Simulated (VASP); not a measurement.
Set up this calculation in VASP 6.6.1, as the native input.

| Quantity | Value |
| --- | --- |
| Task | band structure |
| Functional | PBEsol |
| Potentials or basis | VASP PAW PBE potentials, release 64 (Ga_d, P) |
| Cutoff | 520 eV |
| k mesh | 18 × 18 × 18 |
| Occupations | gaussian, width 0.03 eV |
| Spin | no spin polarisation |
| Further INCAR settings | ALGO = Normal; EDIFF = 1e-07; NBANDS = 16 |

The structure of GaP lies in POSCAR:

```
GaP                                     
1.0
    3.8688682900      0.0000000000      0.0000000000
    0.0000000000      5.4714060000      0.0000000000
    1.9344341400     -2.7357030000      1.9159863791
  Ga              P             
     1     1
Direct
     0.0000000000000000    0.0006446709512957    0.0000000000000000
     0.5000000000000000    0.2493553290487043    0.0000000000000000
```

These files were run (other wordings do the same):

INCAR

```
SYSTEM = GaP
ALGO = Normal
EDIFF = 1E-7
ENCUT = 520
GGA = PS
ICORELEVEL = 1
ISIF = 2
ISMEAR = 0
LASPH = .TRUE.
LCHARG = .FALSE.
LREAL = .FALSE.
LWAVE = .FALSE.
NBANDS = 16
NELM = 80
PREC = Accurate
SIGMA = 0.03
```

KPOINTS

```
k-points
0
G
  18 18 18
  0 0 0
```

KPOINTS_OPT

```
explicit points
131
Reciprocal
 0.0000000000  0.0000000000  0.0000000000 1
 0.0000000000  0.0000000000  0.0412846308 1
 0.0000000000  0.0000000000  0.0825692616 1
 0.0000000000  0.0000000000  0.1238538924 1
 0.0000000000  0.0000000000  0.1651385232 1
 0.0000000000  0.0000000000  0.2064231541 1
 0.0000000000  0.0000000000  0.2477077849 1
 0.0000000000  0.0000000000  0.2889924157 1
 0.0000000000  0.0000000000  0.3302770465 1
 0.0000000000  0.0000000000  0.3715616773 1
 0.0000000000  0.0000000000  0.3715616773 1
-0.0277777779  0.0000000000  0.3576727884 1
-0.0555555557  0.0000000000  0.3437838995 1
-0.0833333336  0.0000000000  0.3298950105 1
-0.1111111114  0.0000000000  0.3160061216 1
-0.1388888893  0.0000000000  0.3021172327 1
-0.1666666671  0.0000000000  0.2882283438 1
-0.1944444450  0.0000000000  0.2743394548 1
-0.2222222228  0.0000000000  0.2604505659 1
-0.2500000007  0.0000000000  0.2465616770 1
-0.2500000007  0.0000000000  0.2465616770 1
-0.2777777784  0.0000000000  0.2191659351 1
-0.3055555561  0.0000000000  0.1917701932 1
-0.3333333338  0.0000000000  0.1643744513 1
-0.3611111115  0.0000000000  0.1369787094 1
-0.3888888892  0.0000000000  0.1095829676 1
-0.4166666669  0.0000000000  0.0821872257 1
-0.4444444446  0.0000000000  0.0547914838 1
-0.4722222223  0.0000000000  0.0273957419 1
-0.5000000000  0.0000000000  0.0000000000 1
-0.5000000000  0.0000000000  0.0000000000 1
-0.5000000000 -0.0555555556  0.0277777778 1
-0.5000000000 -0.1111111111  0.0555555556 1
-0.5000000000 -0.1666666667  0.0833333333 1
-0.5000000000 -0.2222222222  0.1111111111 1
-0.5000000000 -0.2777777778  0.1388888889 1
-0.5000000000 -0.3333333333  0.1666666667 1
-0.5000000000 -0.3888888889  0.1944444444 1
-0.5000000000 -0.4444444444  0.2222222222 1
-0.5000000000 -0.5000000000  0.2500000000 1
-0.5000000000 -0.5000000000  0.2500000000 1
-0.4444444444 -0.5000000000  0.2777777778 1
-0.3888888889 -0.5000000000  0.3055555556 1
-0.3333333333 -0.5000000000  0.3333333333 1
-0.2777777778 -0.5000000000  0.3611111111 1
-0.2222222222 -0.5000000000  0.3888888889 1
-0.1666666667 -0.5000000000  0.4166666667 1
-0.1111111111 -0.5000000000  0.4444444444 1
-0.0555555556 -0.5000000000  0.4722222222 1
 0.0000000000 -0.5000000000  0.5000000000 1
 0.0000000000 -0.5000000000  0.5000000000 1
 0.0000000000 -0.5555555556  0.5142709247 1
 0.0000000000 -0.6111111111  0.5285418495 1
 0.0000000000 -0.6666666667  0.5428127742 1
 0.0000000000 -0.7222222222  0.5570836990 1
 0.0000000000 -0.7777777778  0.5713546237 1
 0.0000000000 -0.8333333333  0.5856255485 1
 0.0000000000 -0.8888888889  0.5998964732 1
 0.0000000000 -0.9444444444  0.6141673980 1
 0.0000000000 -1.0000000000  0.6284383227 1
 0.0000000000 -1.0000000000  0.6284383227 1
 0.0000000000 -1.0000000000  0.6141673980 1
 0.0000000000 -1.0000000000  0.5998964732 1
 0.0000000000 -1.0000000000  0.5856255485 1
 0.0000000000 -1.0000000000  0.5713546237 1
 0.0000000000 -1.0000000000  0.5570836990 1
 0.0000000000 -1.0000000000  0.5428127742 1
 0.0000000000 -1.0000000000  0.5285418495 1
 0.0000000000 -1.0000000000  0.5142709247 1
 0.0000000000 -1.0000000000  0.5000000000 1
 0.0000000000 -1.0000000000  0.5000000000 1
 0.0000000000 -0.8888888889  0.4444444444 1
 0.0000000000 -0.7777777778  0.3888888889 1
 0.0000000000 -0.6666666667  0.3333333333 1
 0.0000000000 -0.5555555556  0.2777777778 1
 0.0000000000 -0.4444444444  0.2222222222 1
 0.0000000000 -0.3333333333  0.1666666667 1
 0.0000000000 -0.2222222222  0.1111111111 1
 0.0000000000 -0.1111111111  0.0555555556 1
 0.0000000000  0.0000000000  0.0000000000 1
 0.0000000000  0.0000000000  0.0000000000 1
-0.0833333333  0.0000000000 -0.0416666666 1
-0.1666666665  0.0000000000 -0.0833333333 1
-0.2499999998  0.0000000000 -0.1249999999 1
-0.3333333330  0.0000000000 -0.1666666665 1
-0.4166666663  0.0000000000 -0.2083333332 1
-0.4999999995  0.0000000000 -0.2499999998 1
-0.5833333328  0.0000000000 -0.2916666664 1
-0.6666666660  0.0000000000 -0.3333333331 1
-0.7499999993  0.0000000000 -0.3749999997 1
-0.7499999993  0.0000000000 -0.3749999997 1
-0.7222222216 -0.0555555556 -0.3333333331 1
-0.6944444439 -0.1111111111 -0.2916666664 1
-0.6666666662 -0.1666666667 -0.2499999998 1
-0.6388888885 -0.2222222222 -0.2083333332 1
-0.6111111108 -0.2777777778 -0.1666666665 1
-0.5833333331 -0.3333333333 -0.1249999999 1
-0.5555555554 -0.3888888889 -0.0833333333 1
-0.5277777777 -0.4444444444 -0.0416666666 1
-0.5000000000 -0.5000000000  0.0000000000 1
-0.5000000000 -0.5000000000  0.0000000000 1
-0.5000000000 -0.5000000000  0.0277777778 1
-0.5000000000 -0.5000000000  0.0555555556 1
-0.5000000000 -0.5000000000  0.0833333333 1
-0.5000000000 -0.5000000000  0.1111111111 1
-0.5000000000 -0.5000000000  0.1388888889 1
-0.5000000000 -0.5000000000  0.1666666667 1
-0.5000000000 -0.5000000000  0.1944444444 1
-0.5000000000 -0.5000000000  0.2222222222 1
-0.5000000000 -0.5000000000  0.2500000000 1
-0.7499999993  0.0000000000 -0.2465616770 1
-0.7499999993  0.0000000000 -0.2608326017 1
-0.7499999993  0.0000000000 -0.2751035265 1
-0.7499999993  0.0000000000 -0.2893744512 1
-0.7499999993  0.0000000000 -0.3036453760 1
-0.7499999993  0.0000000000 -0.3179163007 1
-0.7499999993  0.0000000000 -0.3321872255 1
-0.7499999993  0.0000000000 -0.3464581502 1
-0.7499999993  0.0000000000 -0.3607290750 1
-0.7499999993  0.0000000000 -0.3749999997 1
-0.2500000007 -1.0000000000  0.3749999997 1
-0.2222222228 -1.0000000000  0.3888888886 1
-0.1944444450 -1.0000000000  0.4027777775 1
-0.1666666671 -1.0000000000  0.4166666665 1
-0.1388888893 -1.0000000000  0.4305555554 1
-0.1111111114 -1.0000000000  0.4444444443 1
-0.0833333336 -1.0000000000  0.4583333332 1
-0.0555555557 -1.0000000000  0.4722222222 1
-0.0277777779 -1.0000000000  0.4861111111 1
 0.0000000000 -1.0000000000  0.5000000000 1
 0.0000000000  0.0000000000  0.0000000000 1
```

Potentials or basis: VASP PAW PBE potentials, release 64 (Ga_d, P).

The run is started by

```bash
$ cat potpaw_PBE.64/Ga_d/POTCAR potpaw_PBE.64/P/POTCAR > POTCAR
$ mpirun -np 1 vasp_std > vasp.out
```

It gave:

```
Pressure                : -0.8 GPa
Band gap on the k mesh  : 1.42 eV, indirect (least direct gap 1.68 eV)
Band gap along the path : 1.44 eV, indirect (least direct gap 1.68 eV)
```

Caveat: the PAW data sets were made with another functional, which shifts forces and pressure a little.

Wall time 5.6 min on 1 thread of Intel(R) Xeon(R) 6975P-C (Granite Rapids), with other jobs on the host, peak memory 0.9 GiB.
